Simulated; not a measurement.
## TiCd: strain and displacement

```xyz
4
Lattice="2.9040 0.0000 0.0000 0.0000 2.9040 0.0000 0.0000 0.0000 8.9540" Properties=species:S:1:pos:R:3 pbc="T T T"
Ti    0.0000    1.4520    5.4440
Ti    1.4520    0.0000    3.5100
Cd    0.0000    1.4520    1.1640
Cd    1.4520    0.0000    7.7900
```

Atoms are numbered in the order listed.

The geometry is COD entry 1525204, unchecked; take it as a test cell.

All numbers below come from an electronic-structure code, DFT, PBEsol, all-electron PAW with datasets made for the crystal, scalar-relativistic.

Sampling and basis: a Γ-centred 11×11×4 k mesh, Fermi–Dirac smearing of 0.08 eV, cutoff 260 eV (chosen by the program for this cell), no spin polarisation.

The unchanged cell is at -3.26 GPa.

In a metal, stresses and small energies carry noise from the k mesh.

x, y and z are the Cartesian axes of the cell as listed; fractional coordinates follow a strain, and an engineering shear is twice the off-diagonal strain component.

With equal xy, yz and zx engineering shear strains of -2 %: energy change +3 meV/atom; stress change (xx, yy, zz, yz, xz, xy) 0.03, 0.03, 0.17, 1.19, 1.19, 0.11 GPa, compression positive; change of the force on Ti1 (0.033, 0.033, 0.000) eV/Å.

(1) With this change (equal xy, yz and zx engineering shear strains of -1 %), what becomes of the energy and stress and forces?

(2) With this change (equal xy, yz and zx engineering shear strains of +1 %), what becomes of the energy and stress and forces?

With equal xy, yz and zx engineering shear strains of +2 %: energy change +2 meV/atom; stress change (xx, yy, zz, yz, xz, xy) 0.03, 0.03, 0.17, -1.07, -1.07, 0.00 GPa, compression positive; change of the force on Ti2 (0.021, 0.021, -0.002) eV/Å.

Answers

(1) Energy change under 1 meV/atom; stress change (xx, yy, zz, yz, xz, xy) 0.01, 0.01, 0.04, 0.58, 0.58, 0.04 GPa, compression positive; change of the force on Ti2 (-0.015, -0.015, 0.000) eV/Å.

(2) Energy change under 1 meV/atom; stress change (xx, yy, zz, yz, xz, xy) 0.01, 0.01, 0.04, -0.55, -0.55, -0.02 GPa, compression positive; change of the force on Ti2 (0.012, 0.012, 0.000) eV/Å.

Run times: 4 timed runs behind this (inputs of 4 atoms) took 20 to 38 s of wall time each, on one thread of Arm Neoverse V1 or Intel Xeon 6975P-C (Granite Rapids). Launch command: `dft run input.yaml --threads 1 --pin off --max-ram 4096MiB --backend cpu --events-out ev --progress --plain --runs-dir out`. The hosts were shared with other jobs. The program was a development build.
